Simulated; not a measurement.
Crystal: Al2O3.

```xyz
10
Lattice="4.8356 -2.7522 0.0000 4.8356 2.7522 0.0000 0.0000 0.0000 4.9245" Properties=species:S:1:pos:R:3 pbc="T T T"
Al    1.6262    0.8834    4.5885
Al    8.0449    0.8834    4.5885
Al    1.6262   -0.8834    2.1263
Al    8.0449   -0.8834    2.1263
O     4.8356    1.5462    2.4088
O     2.1384    0.6608    2.8933
O     7.5327    0.6608    2.8933
O     2.1384   -0.6608    0.4310
O     7.5327   -0.6608    0.4310
O     4.8356   -1.5462    4.8711
```

Measurements of this composition are mostly on another form, of space group No. 167.

Base run:

| Item | Value |
| --- | --- |
| Program | unnamed code |
| Functional | r2SCAN |
| Potentials or basis | built-in PAW |
| Cutoff | 500 eV |
| Density cutoff | 2000 eV |
| k mesh | 6 × 6 × 6 |
| Occupations | fermi-dirac, width 0.05 eV |
| Spin | no spin polarisation |

Its results: band gap on the k mesh 4.97 eV, direct; pressure 0.3 GPa; largest force 0.072 eV/Å.

Question: The run is repeated on the same cell with these changes: functional from r2SCAN to LDA; cutoff from 500 eV to 420 eV; density cutoff from 2000 eV to 1680 eV. What comes out?

Answer: Band gap on the k mesh 4.18 eV, direct; pressure -2.4 GPa; largest force 0.113 eV/Å.

r2SCAN gives the wider gap, since meta-GGAs in the generalised Kohn-Sham scheme recover part of the derivative discontinuity.

Caveats: the PAW data sets come from PBE, with cores solved anew for the run's functional, which leaves a small shift of forces and pressure.

Not every run made on this cell is shown here.

Wall times with 10 atoms in the input: LDA band structure, 27 s; r2SCAN band structure, 28 s. They ran on 4 threads of Arm Neoverse V2. Launch command: `dft run input.yaml --threads 4 --pin off --max-ram 11264MiB --backend cpu --events-out ev --progress --plain --runs-dir out`. Each time covers all that its run computed. The hosts were shared with other jobs. The program was a development build.
